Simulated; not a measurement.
Here is a calculation.

Contents of input.yaml:

```yaml
crystal:
  lattice:
    - [4.208933, 0.0, 0.0]
    - [0.0, 4.208933, 0.0]
    - [0.0, 0.0, 4.208933]
  atoms:
    - { symbol: Pb, position: [0.5, 0.5, 0.5] }
    - { symbol: Zr, position: [0.0, 0.0, 0.0] }
    - { symbol: O, position: [0.0, 0.5, 0.0] }
    - { symbol: O, position: [0.0, 0.0, 0.5] }
    - { symbol: O, position: [0.5, 0.0, 0.0] }
hamiltonian:
  xc: pbesol
  pseudopotentials: { kind: paw }
kpoints:
  mp_grid: { grid: [6, 6, 6] }
scf:
  occupations: { method: fixed }
output:
  eigenvalues: true
dielectric:
  method: response
```

Potentials or basis: built-in PAW.

Run with:

```bash
$ dft run input.yaml --threads 2 --pin off --max-ram 5632MiB --backend cpu --events-out ev --progress --plain --runs-dir out
```

Problem. Estimate the electronic dielectric tensor (diagonal).

Solution. 7.00.

Problem. What does it give for the Born charges (mean of the diagonal)?

Solution. Pb +3.90; Zr +5.93; O -3.27 e.

Problem. Predict the band gap on the k mesh.

Solution. 2.19 eV, indirect (least direct gap 2.34 eV).

Born effective charge tensors (e):
atom 1, Pb
```
3.90 0.00 0.00
0.00 3.90 0.00
0.00 0.00 3.90
```
atom 2, Zr
```
5.93 0.00 0.00
0.00 5.93 0.00
0.00 0.00 5.93
```
atom 3, O
```
-2.45  0.00  0.00
 0.00 -4.92  0.00
 0.00  0.00 -2.45
```
atom 4, O
```
-2.45  0.00  0.00
 0.00 -2.45  0.00
 0.00  0.00 -4.92
```
atom 5, O
```
-4.92  0.00  0.00
 0.00 -2.45  0.00
 0.00  0.00 -2.45
```

Caveat: spin-orbit coupling is left out, which as a rule narrows the gap of such compounds by several tenths of an eV. A k mesh can miss the band edges.

Timing: the run behind this (5 atoms in its input) took 27 s on 2 threads of Arm Neoverse V2, with a peak memory of 0.62 GiB. The host was shared with other jobs. The program was a development build.
